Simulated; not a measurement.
# Bi2Se3 (Paraguanajuatite) (R-3m): a series of runs

Runs on Bi2Se3 (Paraguanajuatite). Level: PBE. Tasks: relaxation of cell and atoms.

Program: an electronic-structure code. These are calculated values, not measurements. Logs are shortened: lines on timing, memory, paths and dates and some standing lists are left out, and cuts for length are marked.

### Step 1. The structure

It takes space group R-3m (No. 166, trigonal). The conventional cell has a = 4.143 Å, b = 4.143 Å, c = 28.636 Å, α = 90.00°, β = 90.00°, γ = 120.00°. Bi (site symmetry 3m) has 6 Se at 2.85 to 3.07 Å as nearest neighbours. Around Se (site symmetry 3m) lie 3 Bi at 2.85 Å. Se (site symmetry -3m) is surrounded by 6 Bi at 3.07 Å.

### Step 2. Relaxation of cell and atoms, PBE

input.yaml

```yaml
crystal:
  lattice:
    - [2.0715, 1.1959810826, 9.5453333333]
    - [-2.0715, 1.1959810826, 9.5453333333]
    - [0.0, -2.3919621653, 9.5453333333]
  atoms:
    - { symbol: Bi, position: [0.5992, 0.5992, 0.5992] }
    - { symbol: Bi, position: [0.4008, 0.4008, 0.4008] }
    - { symbol: Se, position: [0.7883, 0.7883, 0.7883] }
    - { symbol: Se, position: [0.2117, 0.2117, 0.2117] }
    - { symbol: Se, position: [0.0, 0.0, 0.0] }
hamiltonian:
  xc: pbe
  pseudopotentials: { kind: paw }
kpoints:
  mp_grid: { grid: [8, 8, 8] }
scf:
  occupations: { method: fermi_dirac, width: 0.05 }
output:
  forces: true
  stress: true
  eigenvalues: true
relax:
  f_tol: 0.01
  max_steps: 40
  cell: { stress_tol: 0.05 }
```

Potentials or basis: built-in PAW.

Command:

```
dft run input.yaml --threads 2 --pin off --max-ram 5632MiB --backend cpu --events-out ev --progress --plain --runs-dir out
```

The program printed:

```text
Warning: RAYON_NUM_THREADS=2 ignored (pool sized by the plan → 2); use --threads N
basis.fft_grid_basis auto: the FFT boxes are laid along the combinations [[1, 0, -1], [0, 1, -1], [0, 0, 1]] of the cell's own vectors, 4.143, 4.143 and 9.840 Å long. The dense box has 30×30×72 points. Along the cell's own vectors, as sized, it would have 72×72×72, 5.76 times as many. Of the 12 symmetry operations that the crystal satisfies within crystal.symmetry.tolerance (time reversal apart; of a slab, those that keep its plane) the dense box along the cell's own vectors carries 12, and the one as laid loses 8 of those. basis.fft_grid_basis: typed keeps the cell's own vectors: state it where this run's energies or levels are differenced outside the engine with another run's, or held beside a run that keeps those vectors.
Engine: dft, aarch64-unknown-linux-gnu
Pseudopotentials: kind: paw
Pseudopotential: Bi, paw, valence charge 15, recommended cutoff 420 eV (normal), Bi.paw
Pseudopotential: Se, paw, valence charge 16, recommended cutoff 420 eV (normal), Se.paw
Functional definition: PBE
  parameter kappa = 0.804
  parameter beta = 0.06672455060314922
  exchange = pbe_x(kappa = kappa, mu = beta*pi^2/3)
  correlation = pbe_c(beta = beta)
Crystal: 5 atoms, lattice volume = 141.890 Å³
Basis set: ecut = 420 eV, 2743 PW (Γ), FFT grids on a1−a3, a2−a3, a3, exchange–correlation on 60×60×144 points (8 copies of the dense FFT grid, shifted against one another)
Bands: 47, of which v1, the nominal top of the filled ones, is band 39 counted from 1 (38 counted from 0)
Symmetry: 12 space group operations
Space group: R-3m (ITA 166), of the structure as read, at distance tolerance 5.2e-5 Å
k-points: 65 of 512
Non-local potential: Bi, projectors of the file, l = 0: 2, l = 1: 2, l = 2: 2, l = 3: 2
Non-local potential: Se, projectors of the file, l = 0: 2, l = 1: 2, l = 2: 3, l = 3: 1
PAW form: soft (Blöchl's): semilocal exchange-correlation on the pseudo side does not see the compensation charge
PAW one-centre angular grid: Bi, 590 points (default); XC on 64 Gauss nodes
PAW one-centre angular grid: Se, 590 points (default); XC on 64 Gauss nodes
Initial density: superposition of atomic densities (neutral atoms: chi_scale 0, normalization atom), corrected by the library's trained network
Initial wavefunctions: pseudopotential atomic-orbital guess
Functional: x = pbe(κ = 0.804, μ = 0.2195149727645171), c = pbe(β = 0.06672455060314922)
SCF iter   1: F=—  HF=-41202.214877 eV  |F-HF|=—  |Δ(HF+E_count)|=         —  Δρ=1.24e-3  dr2=3.26e-3  ethr=1.77e-3  ⟨swp⟩=8.3  Hψ=12428  notcnv=0  defer=8
preconditioner: auto → Resta (q_TF=auto, 2.469 Å⁻¹)  ε∞=4.1  [insulator: Δε(μ)=0.207 eV  Ē_g=9.365 eV  σ=0.050 eV  W_gap=0.78  n_scr=36 (ndim 8)  ℏωp=16.5 eV  f_vac=0.033  D(μ)=0.02/eV (n_scr^D=0)  ε∞_Penn≈4.1]
SCF iter   2: F=—  HF=-41202.213114 eV  |F-HF|=—  |Δ(HF+E_count)|=   1.76e-3  Δρ=5.91e-4  dr2=4.64e-4  ethr=4.18e-6  ⟨swp⟩=2.0  Hψ=6064  notcnv=0  defer=28
SCF iter   3: F=—  HF=-41202.213276 eV  |F-HF|=—  |Δ(HF+E_count)|=   1.62e-4  Δρ=2.98e-4  dr2=1.28e-4  ethr=5.94e-7  ⟨swp⟩=2.1  Hψ=3777  notcnv=0  defer=28
SCF iter   4: F=—  HF=-41202.213390 eV  |F-HF|=—  |Δ(HF+E_count)|=   1.14e-4  Δρ=1.03e-4  dr2=4.16e-5  ethr=1.65e-7  ⟨swp⟩=2.0  Hψ=4486  notcnv=0  defer=28
SCF iter   5: F=—  HF=-41202.213395 eV  |F-HF|=—  |Δ(HF+E_count)|=   5.55e-6  Δρ=4.09e-5  dr2=3.37e-6  ethr=5.34e-8  ⟨swp⟩=3.0  Hψ=5518  notcnv=0  defer=28
SCF iter   6: F=—  HF=-41202.213399 eV  |F-HF|=—  |Δ(HF+E_count)|=   3.18e-6  Δρ=1.24e-5  dr2=3.56e-7  ethr=4.33e-9  ⟨swp⟩=2.0  Hψ=5502  notcnv=0  defer=28
SCF iter   7: F=-41202.213399 eV  HF=-41202.213399 eV  |F-HF|=3.19e-8  |Δ(HF+E_count)|=   3.24e-7  Δρ=5.18e-6  dr2=4.04e-8  ethr=1.28e-10  ⟨swp⟩=10.0  Hψ=13966  notcnv=0
SCF 1 converged in 7 iterations: F = -41202.213399 eV  dr2 = 4.04e-8
relax step   1: F+E_penalty+E_count = -41202.21339896 eV  Δ(F+E_penalty+E_count) = +0.000e0 eV  max|allowed force component| = 1.594e-1 eV/Å  Δτ_max = 0.0000 Å  P = +2.548 GPa  Ω = 141.890 Å³  (7 SCF iters, dr2 threshold 1.00e-7 eV, accepted)
Crystal: 5 atoms, lattice volume = 153.792 Å³
Basis set: ecut = 420 eV, 2973 PW (Γ), FFT grids on a1−a3, a2−a3, a3, exchange–correlation on 60×60×144 points (8 copies of the dense FFT grid, shifted against one another)
Initial density: handed on by an earlier stage of this run
Initial wavefunctions: those handed on with the density
iter 1 solved again at ethr=1.10e-4 eV; its pass at ethr=3.10e-3 eV (dr2=8.62e-2 eV) is discarded
SCF iter   1: F=—  HF=-41202.252948 eV  |F-HF|=—  |Δ(HF+E_count)|=         —  Δρ=3.81e-3  dr2=8.18e-2  ethr=1.10e-4  ⟨swp⟩=2.2  Hψ=16800  notcnv=0
preconditioner: auto → Resta (q_TF=auto, 2.436 Å⁻¹)  ε∞=4.1  [insulator: Δε(μ)=0.357 eV  Ē_g=9.054 eV  σ=0.050 eV  W_gap=0.94  n_scr=42 (ndim 8)  ℏωp=15.8 eV  f_vac=0.064  D(μ)=0.01/eV (n_scr^D=0)  ε∞_Penn≈4.1]
SCF iter   2: F=—  HF=-41202.243016 eV  |F-HF|=—  |Δ(HF+E_count)|=   9.93e-3  Δρ=2.50e-3  dr2=1.54e-2  ethr=1.05e-4  ⟨swp⟩=2.8  Hψ=4038  notcnv=0
SCF iter   3: F=—  HF=-41202.241592 eV  |F-HF|=—  |Δ(HF+E_count)|=   1.42e-3  Δρ=1.24e-3  dr2=3.28e-3  ethr=1.98e-5  ⟨swp⟩=1.5  Hψ=3772  notcnv=0
[... 82 lines left out ...]
SCF iter   9: F=-41202.291058 eV  HF=-41202.291058 eV  |F-HF|=1.24e-10  |Δ(HF+E_count)|=  1.16e-10  Δρ=1.24e-7  dr2=4.23e-11  ethr=1.00e-12  ⟨swp⟩=5.7  Hψ=13512  notcnv=0
SCF 8 converged in 9 iterations: F = -41202.291058 eV  dr2 = 4.23e-11
relax step   8: F+E_penalty+E_count = -41202.29105760 eV  Δ(F+E_penalty+E_count) = +2.480e-5 eV  max|allowed force component| = 9.071e-5 eV/Å  Δτ_max = 0.0059 Å  P = +0.001 GPa  Ω = 158.114 Å³  energy of the carried Pulay correction = -2.177e-3 eV  (9 SCF iters, accepted)
Initial wavefunctions: pseudopotential atomic-orbital guess (no wavefunctions were taken with the density)
iter 1 solved again at ethr=2.20e-7 eV; its pass at ethr=3.10e-3 eV (dr2=1.72e-4 eV) is discarded
SCF iter   1: F=—  HF=-41202.259834 eV  |F-HF|=—  |Δ(HF+E_count)|=         —  Δρ=1.10e-3  dr2=5.75e-5  ethr=2.20e-7  ⟨swp⟩=3.1  Hψ=20906  notcnv=0
preconditioner: auto → Resta (q_TF=auto, 2.425 Å⁻¹)  ε∞=3.9  [insulator: Δε(μ)=0.689 eV  Ē_g=9.171 eV  σ=0.050 eV  W_gap=1.00  n_scr=44 (ndim 8)  ℏωp=15.6 eV  f_vac=0.112  D(μ)=0.00/eV (n_scr^D=0)  ε∞_Penn≈3.9]
SCF iter   2: F=—  HF=-41202.283489 eV  |F-HF|=—  |Δ(HF+E_count)|=   2.37e-2  Δρ=5.56e-4  dr2=1.40e-5  ethr=7.37e-8  ⟨swp⟩=2.9  Hψ=4569  notcnv=0
SCF iter   3: F=—  HF=-41202.292410 eV  |F-HF|=—  |Δ(HF+E_count)|=   8.92e-3  Δρ=1.56e-4  dr2=3.74e-6  ethr=1.80e-8  ⟨swp⟩=2.0  Hψ=3970  notcnv=0
SCF iter   4: F=—  HF=-41202.293159 eV  |F-HF|=—  |Δ(HF+E_count)|=   7.49e-4  Δρ=2.65e-5  dr2=1.05e-6  ethr=4.80e-9  ⟨swp⟩=2.0  Hψ=4943  notcnv=0
SCF iter   5: F=—  HF=-41202.293178 eV  |F-HF|=—  |Δ(HF+E_count)|=   1.83e-5  Δρ=8.77e-6  dr2=9.91e-8  ethr=1.35e-9  ⟨swp⟩=2.4  Hψ=4331  notcnv=0
SCF iter   6: F=—  HF=-41202.293179 eV  |F-HF|=—  |Δ(HF+E_count)|=   1.71e-6  Δρ=2.59e-6  dr2=1.85e-8  ethr=1.27e-10  ⟨swp⟩=2.0  Hψ=5590  notcnv=0
SCF iter   7: F=—  HF=-41202.293179 eV  |F-HF|=—  |Δ(HF+E_count)|=   8.78e-8  Δρ=9.71e-7  dr2=2.65e-9  ethr=2.37e-11  ⟨swp⟩=2.0  Hψ=4940  notcnv=0
SCF iter   8: F=—  HF=-41202.293179 eV  |F-HF|=—  |Δ(HF+E_count)|=   6.21e-9  Δρ=2.27e-7  dr2=1.26e-10  ethr=3.40e-12  ⟨swp⟩=2.0  Hψ=3970  notcnv=0
SCF iter   9: F=-41202.293179 eV  HF=-41202.293179 eV  |F-HF|=3.64e-11  |Δ(HF+E_count)|=  2.76e-10  Δρ=8.23e-8  dr2=2.49e-11  ethr=1.00e-12  ⟨swp⟩=5.0  Hψ=11467  notcnv=0
SCF 9 converged in 9 iterations: F = -41202.293179 eV  dr2 = 2.49e-11
relax step   9: F+E_penalty+E_count = -41202.29317939 eV  Δ(F+E_penalty+E_count) = -2.122e-3 eV  max|allowed force component| = 5.632e-4 eV/Å  Δτ_max = 0.0000 Å  P = +0.003 GPa  Ω = 158.114 Å³  stress off target by 1.89e-2 GPa  SCF on the basis re-selected at this cell (its energy is not comparable with the rows above)  (9 SCF iters)
basis re-selected at this cell: Δ(F+E_penalty+E_count) = -2.122e-3 eV, ΔP = +0.002 GPa vs the last step (what re-selecting the basis moved, of the pressure what is left beyond the Pulay correction that the steps carried, after the strain that the cell walked since its last selection, with what the two solves' SCF thresholds leave and, on support functions, any second-order correction that the steps lacked; it is no measure of the basis error at this ecutwfc). This SCF's stress stands 1.89e-2 GPa from its target on what of the cell is left free (relax.cell.stress_tol is 5.00e-2 GPa) and its largest allowed force component is 5.63e-4 eV/Å (relax.f_tol is 1.00e-2 eV/Å): within both
SCF converged after 9 iterations
Free energy (F): -41202.293179 eV
Harris-Foulkes:  -41202.293179 eV  (|F-HF|=3.64e-11)
Internal energy: -41202.293150 eV  (E = F + TS)
E sigma→0 (E₀):  -41202.293165 eV
Entropy (-TS):   -0.000029 eV (-0.006 meV/atom)
Fermi energy:    7.488246 eV
--- Per-component energies (eV) ---
  E_band       = -1450.862576
  E_kinetic    = 954.871631
  E_local      = -11469.480736  (includes V_loc(G=0)·N_el)
  E_nonlocal   = -663.329227
  E_hartree    = 5112.446616
  E_xc         = -615.442546
  E_vxc        = -582.719962  (∫ρ·V_xc dr)
  E_paw        = -27059.314540  (= ΣΔE_a)
  E_vpaw       = 84.905145  (= ΣTr[D̂ρ^β])
  E_aug_tail   = -0.002588  (compensation charges beyond the density's cutoff)
  E_ewald      = -7462.041760
  E_smearing   = -0.000029  (= −TS)
  E_closure    = -0.000000  (closes the sum)
  Σ components = -41202.293179   (vs F -41202.293179, Δ=0.00e0)
--- Forces (eV/Å), atoms counted from 1 ---
  atom   1  Bi    -0.00000000     0.00000000    -0.00037241
  atom   2  Bi     0.00000000    -0.00000000     0.00037241
  atom   3  Se    -0.00000000     0.00000000    -0.00056324
  atom   4  Se     0.00000000    -0.00000000     0.00056324
  atom   5  Se     0.00000000     0.00000000     0.00000000
  max |Σ_I F_I| component: 2.31e-18 eV/Å
--- Stress (GPa, compression-positive) ---
       -0.004485       0.000000      -0.000000
        0.000000      -0.004485      -0.000000
       -0.000000      -0.000000       0.018948
  P = ⅓ Tr σ = 0.0033 GPa (0.033 kbar)
--- Band table (eV; the first three rows and the last of 65) ---
  k-point 0: bands = ["-39.7136", "-39.7136", "-39.7136", "-39.7136", "-39.7006", "-39.7006", "-39.7005", "-39.7005", "-39.6951", "-39.6951", "-39.6295", "-39.6212", "-39.6212", "-39.5914", "-39.5914", "-15.5803", "-15.5803", "-15.5790", "-15.5790", "-15.5727", "-15.5706", "-15.5624", "-15.5624", "-15.5602", "-15.5602", "-6.5603", "-6.0242", "-4.9973", "-2.0591", "-1.1143", "5.4726", "5.7454", "5.7454", "5.7676", "5.9068", "5.9068", "6.3640", "6.3640", "7.0919", "7.7798", "9.0642", "9.0642", "9.5859", "10.1142", "10.1142", "13.4597", "13.9104"]
  k-point 1: bands = ["-39.7136", "-39.7136", "-39.7136", "-39.7136", "-39.7006", "-39.7006", "-39.7005", "-39.7005", "-39.6951", "-39.6951", "-39.6295", "-39.6212", "-39.6212", "-39.5914", "-39.5914", "-15.5820", "-15.5803", "-15.5771", "-15.5757", "-15.5708", "-15.5687", "-15.5645", "-15.5630", "-15.5620", "-15.5603", "-6.4264", "-5.9035", "-4.9313", "-2.1213", "-1.3034", "4.6794", "4.9988", "5.3664", "5.3798", "5.7952", "6.1288", "6.3736", "6.5633", "6.8762", "8.5241", "9.1802", "9.3571", "9.6096", "10.2595", "10.5013", "13.2434", "13.7893"]
  k-point 2: bands = ["-39.7136", "-39.7136", "-39.7135", "-39.7135", "-39.7006", "-39.7006", "-39.7005", "-39.7005", "-39.6951", "-39.6951", "-39.6295", "-39.6213", "-39.6212", "-39.5914", "-39.5913", "-15.5871", "-15.5846", "-15.5705", "-15.5700", "-15.5685", "-15.5669", "-15.5643", "-15.5632", "-15.5619", "-15.5601", "-6.0396", "-5.5676", "-4.7732", "-2.3648", "-1.8131", "3.5855", "4.3072", "4.6561", "4.8457", "5.3573", "5.9492", "6.1947", "6.3681", "6.9219", "8.6509", "9.5499", "9.6828", "10.2529", "10.7271", "11.3597", "12.3398", "13.8689"]
  k-point 64: bands = ["-39.7136", "-39.7136", "-39.7136", "-39.7136", "-39.7006", "-39.7006", "-39.7005", "-39.7005", "-39.6951", "-39.6951", "-39.6295", "-39.6212", "-39.6212", "-39.5914", "-39.5914", "-15.5803", "-15.5803", "-15.5790", "-15.5790", "-15.5727", "-15.5706", "-15.5624", "-15.5624", "-15.5602", "-15.5602", "-6.5257", "-6.1016", "-4.9245", "-2.1875", "-0.9990", "5.1943", "5.7223", "5.7223", "5.9618", "5.9618", "6.1812", "6.3213", "6.3213", "6.8332", "7.9247", "9.1461", "9.1461", "9.5437", "10.0202", "10.0202", "13.5049", "14.1730"]
--- Relaxed structure (8 steps of the walk, 8 accepted, 1 SCFs on fresh bases) ---
  F+E_penalty+E_count = -41202.29317939 eV   max|allowed force component| = 5.632e-4 eV/Å   (the final SCF, on the basis selected at the relaxed cell)
  cell:  # Å, volume = 158.1143 Å³
    - [2.095300306698597, 1.209722196087387, 10.396516326929863]
    - [-2.095300306698597, 1.209722196087387, 10.396516326929863]
    - [-5.4333295687599236e-33, -2.4194443922292326, 10.396516326923525]
  atoms:
    - { symbol: Bi, position: [0.6041506900180655, 0.6041506900180655, 0.6041506900180654] }
    - { symbol: Bi, position: [0.39584930998193446, 0.39584930998193446, 0.39584930998193435] }
    - { symbol: Se, position: [0.7792809198511531, 0.7792809198511531, 0.779280919851153] }
    - { symbol: Se, position: [0.22071908014884695, 0.22071908014884695, 0.22071908014884695] }
    - { symbol: Se, position: [1.2115682888363696e-19, 1.211568288836371e-19, 1.2115682888928348e-19] }
```

Run time: 2.4 min. Hardware: 2 threads of Arm Neoverse V1, shared host; peak memory 0.66 GiB.

Results:

| Item | Value |
| --- | --- |
| Free energy | -41202.2932 eV |
| Relaxed volume | 31.62 Å³/atom |
| Relaxed cell | a = 10.674 Å, b = 10.674 Å, c = 10.674 Å, α = 22.64°, β = 22.64°, γ = 22.64° |
| Space group after relaxing (to 0.05 Å) | R-3m (No. 166) |
| Energy gained by relaxing | 16.0 meV/atom |
| Ionic steps | 9 |
| Pressure after relaxing | 0.0 GPa |
| Band gap on the k mesh | 0.69 eV, direct |

The path:
```tsv
step	energy change (eV)	largest force (eV/Å)	volume (Å³)
1	0.0000	0.1594	141.89
2	-0.0284	0.3660	153.79
3	-0.0641	0.0370	151.43
4	-0.0682	0.0687	151.95
5	-0.0761	0.0123	154.52
6	-0.0775	0.0010	156.57
7	-0.0777	0.0010	157.80
8	-0.0777	0.0001	158.11
9	-0.0798	0.0006	158.11
```

Final structure:
```cif
data_structure
_symmetry_space_group_name_H-M 'P 1'
_symmetry_Int_Tables_number 1
_cell_length_a 10.6743
_cell_length_b 10.6743
_cell_length_c 10.6743
_cell_angle_alpha 22.641
_cell_angle_beta 22.641
_cell_angle_gamma 22.641
_cell_volume 158.11
loop_
_atom_site_label
_atom_site_type_symbol
_atom_site_fract_x
_atom_site_fract_y
_atom_site_fract_z
_atom_site_occupancy
Bi1 Bi 0.60415 0.60415 0.60415 1
Bi2 Bi 0.39585 0.39585 0.39585 1
Se1 Se 0.77928 0.77928 0.77928 1
Se2 Se 0.22072 0.22072 0.22072 1
Se3 Se 0.00000 0.00000 0.00000 1
```

Levels at points of the mesh, in eV from the valence-band top:
```csv
k point,band 37,band 38,band 39,band 40,band 41,band 42
"(0.00, 0.00, 0.00)",-0.73,-0.73,0.00,0.69,1.97,1.97
"(0.00, 0.00, -0.50)",-1.24,-0.82,-0.42,1.42,2.60,3.16
"(0.00, -0.50, -0.50)",-1.07,-0.93,-0.75,1.72,2.52,2.83
"(-0.50, -0.50, -0.50)",-0.77,-0.77,-0.26,0.83,2.05,2.05
```

Caveat: the plane-wave basis is chosen anew once the cell has moved, so the energies of steps on either side of that aren't comparable; spin-orbit coupling is left out, which as a rule narrows the gap of such compounds by several tenths of an eV.

(Part 1 of 2 ends here.)
